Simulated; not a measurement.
The elements of this relaxed trial crystal are hidden behind letters.

```
lattice vectors (Å)
   2.8768    1.6609    5.3685
  -2.8768    1.6609    5.3685
   0.0000   -3.3218    5.3685
fractional positions
X 0.8160 0.8160 0.8160
X 0.1840 0.1840 0.1840
Z 0.0000 0.0000 0.0000
Q 0.5000 0.5000 0.0000
Q 0.0000 0.5000 0.5000
Q 0.5000 0.0000 0.5000
```

The calculation used an electronic-structure code, DFT PBE, scalar-relativistic, plane waves, PAW. Plane waves to 420 eV, a 12×12×12 mesh through Γ for the 6-atom cell and 0.10 eV Gaussian smearing; no spin polarisation.

* Space group: R-3m (No. 166)
* Conventional cell: a = 5.754 Å, c = 16.106 Å
* Volume per atom: 25.65 Å³
* Density: 5.65 g/cm³
* Formation energy: +0.20 eV/atom
* Gap on the 12×12×12 mesh of the 6-atom cell: 0 eV (a metal)

Energies are uncorrected and count from the elements' standard states at the same level.

Question: X is a p-block element of period 5, Z is a p-block element of period 4 and Q is a p-block element of period 4. Which elements are they?

Answer: X = In, Z = Ga, Q = As, so the formula is In2GaAs3. Density times volume gives a mean mass of 5.65 × 25.65/1.6605 = 87.3 u per atom, and this set has 87.4 u. Around In lie 3 As at 2.92 Å, 1 Ga at 2.96 Å and 3 In at 3.37 Å; Ga has 6 As at 2.88 Å and 2 In at 2.96 Å; around As lie 2 Ga at 2.88 Å, 4 As at 2.88 Å and 2 In at 2.92 Å. Other sets within the hints have nearly the same mass, so mass alone doesn't settle it; this one was computed.

A structure relaxed within its symmetry needn't be a true minimum. Another cell of In2GaAs3 relaxed alike, in I-4m2 (a Materials Project cell), lies 0.46 eV/atom lower, so this cell isn't the stable form at this level.

Wall-clock times with 6 atoms in the input, where recorded: PBE single point, 1.9 s; PBE cell relaxation (4 runs), 28 s to 4.5 min each. They ran on one thread of Intel Xeon 6975P-C (Granite Rapids). Launch command: `dft run input.yaml --threads 1 --pin off --max-ram 2560MiB --backend cpu --events-out ev --progress --plain --runs-dir out`. The times give a sense of scale, and aren't a controlled comparison. The hosts were shared, and the program was a development build.
